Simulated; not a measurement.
BW2: the effect of functional

The system is BW2.

```xyz
6
Lattice="-2.7840 2.7840 2.3720 2.7840 -2.7840 2.3720 2.7840 2.7840 -2.3720" Properties=species:S:1:pos:R:3 pbc="T T T"
W     0.9421    1.8419    2.3720
W     1.8419   -0.9421    2.3720
W     1.8419    0.9421    0.0000
W     0.9421    3.7261    0.0000
B     0.0000    0.0000    3.5580
B     0.0000    0.0000    1.1860
```

Alike in all runs:

- Program: an electronic-structure code
- Task: band structure
- Potentials or basis: all-electron LAPW, scalar-relativistic
- Cutoff: 284 eV (chosen from the basis error)
- Basis error allowed: 0.002 eV/atom
- k mesh: 7 × 7 × 7
- Occupations: fermi-dirac, width 0.05 eV
- Spin: no spin polarisation

| functional | pressure (GPa) | largest force (eV/Å) |
| --- | --- | --- |
| PBEsol | ? | ? |
| LDA | -9.3 | 0.14 |
| r2SCAN | 0.1 | 0.10 |

Q: What does the run with functional PBEsol give?

A: Pressure -3.4 GPa; largest force 0.11 eV/Å.

Wall-clock times with 6 atoms in the input: r2SCAN band structure, 25 s; LDA band structure, 26 s; PBEsol band structure, 27 s. They ran on 4 threads of Intel Xeon 6975P-C (Granite Rapids). This isn't a like-for-like benchmark. The hosts were shared with other jobs. The program was a development build.
